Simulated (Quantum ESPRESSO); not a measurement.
# NaMgF3 under changes of volume

One of the cells (12.334 Å³/atom); the others are scaled copies at fixed shape and fractional positions:

```
CELL_PARAMETERS angstrom
3.95084 0.00000 0.00000
0.00000 3.95084 0.00000
0.00000 0.00000 3.95084
ATOMIC_POSITIONS crystal
Mg 0.50000 0.50000 0.50000
Na 0.00000 0.00000 0.00000
F 0.00000 0.50000 0.50000
F 0.50000 0.00000 0.50000
F 0.50000 0.50000 0.00000
```

The cell comes from a database or a generator and needn't be the stable form of this composition.

- Program: Quantum ESPRESSO 7.5
- Functional: PBE
- Potentials or basis: SSSP 1.3 efficiency PBE
- Cutoff: 748 eV
- Density cutoff: 5987 eV
- k mesh: 7 × 7 × 7
- Occupations: fermi-dirac, width 0.05 eV
- Spin: no spin polarisation

```tsv
volume (Å³/atom)	energy over the lowest point (meV/atom)	pressure (GPa)	gap on the mesh (eV)
11.594	?	?	?
11.840	5.14	3.3	6.15
12.087	1.35	1.6	6.05
12.334	0.00	0.1	5.96
12.581	0.86	-1.2	5.87
12.827	3.69	-2.5	5.78
13.074	8.31	-3.6	5.69
```

What does the run at 11.594 Å³/atom give?

Energy over the lowest point 11.67 meV/atom; pressure 5.2 GPa; gap on the mesh 6.25 eV.

Worked out: A Birch-Murnaghan fit of order 3 (a polynomial in V^(-2/3)) to the other rows has its minimum at 12.36 Å³/atom with B0 = V·E''(V) = 71 GPa and B' = 4.3. It gives 11.62 meV/atom at 11.594 Å³/atom, against the run's 11.67, and -dE/dV = 5.2 GPa, against 5.2. A straight line through the other rows of the gap, of slope -4.61 eV per unit of ln V, extrapolates to 6.25 eV, against the run's 6.25.

Energies are extrapolated to zero smearing.

Caveats: an odd mesh through Γ misses points on the zone boundary, where band edges often lie.

Run times: 6 timed runs behind this (PBE single point; inputs of 5 atoms) needed 22 to 24 s of wall time each (median 24 s), on one thread of Arm Neoverse V1. Launch command: `OMP_NUM_THREADS=1 pw.x -in pw.in > pw.out`. The hosts were shared with other jobs, which can slow a run.
